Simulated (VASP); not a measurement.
Input of a VASP 6.6.1 run:

Contents of POSCAR:

```
SiO2
1.0
    4.9492927062      0.0000000000      0.0000000000
   -2.4746463531      4.2862132143      0.0000000000
   -0.0000000000      0.0000000000      5.4443870496
  Si              O
     3     6
Direct
     0.5301790380990701    1.0000000000000000    0.3333333332999970
     0.0000000000000000    0.5301790380990701    0.6666666667000030
     0.4698209619009299    0.4698209619009299    0.0000000000000000
     0.1450507519331771    0.4127928090358781    0.8814986889813832
     0.5872071909641220    0.7322579428972990    0.2148320222813802
     0.2677420571027010    0.8549492480668229    0.5481653556813861
     0.4127928090358781    0.1450507519331771    0.1185013110186168
     0.7322579428972990    0.5872071909641220    0.7851679777186198
     0.8549492480668229    0.2677420571027010    0.4518346443186139
```

File INCAR.step1:

```
PREC = Accurate
ENCUT = 600
EDIFF = 1E-8
ISMEAR = 0
SIGMA = 0.03
LREAL = F
LASPH = T
NELM = 80
ALGO = Fast
ISIF = 3
LWAVE = F
LCHARG = F
GGA = PS
KPAR = 4
IBRION = 2
NSW = 40
EDIFFG = -0.002
```

The input INCAR.step2:

```
PREC = Accurate
ENCUT = 600
EDIFF = 1E-8
ISMEAR = 0
SIGMA = 0.03
LREAL = F
LASPH = T
NELM = 80
ALGO = Fast
ISIF = 2
LWAVE = F
LCHARG = F
GGA = PS
KPAR = 4
IBRION = 6
NFREE = 2
POTIM = 0.015
NSW = 1
```

File KPOINTS:

```
regular mesh
0
Gamma
  6 6 5
```

Potentials or basis: VASP PAW PBE potentials, release 64 (Si, O).

Run with:

```sh
$ cat potpaw_PBE.64/Si/POTCAR potpaw_PBE.64/O/POTCAR > POTCAR
$ cp INCAR.step1 INCAR
$ mpirun -np 4 vasp_std > vasp.out
$ cp CONTCAR POSCAR
$ cp INCAR.step2 INCAR
$ mpirun -np 4 vasp_std > vasp.out
```

(1) Predict the highest phonon frequency at Γ, LO-TO splitting left out.

## Answers

(1) 1139 cm⁻¹.

The PBEsol phonon run behind this took 11 min of wall time on 4 MPI ranks of Intel Xeon 6975P-C (Granite Rapids). The host was shared, so the time is rough.
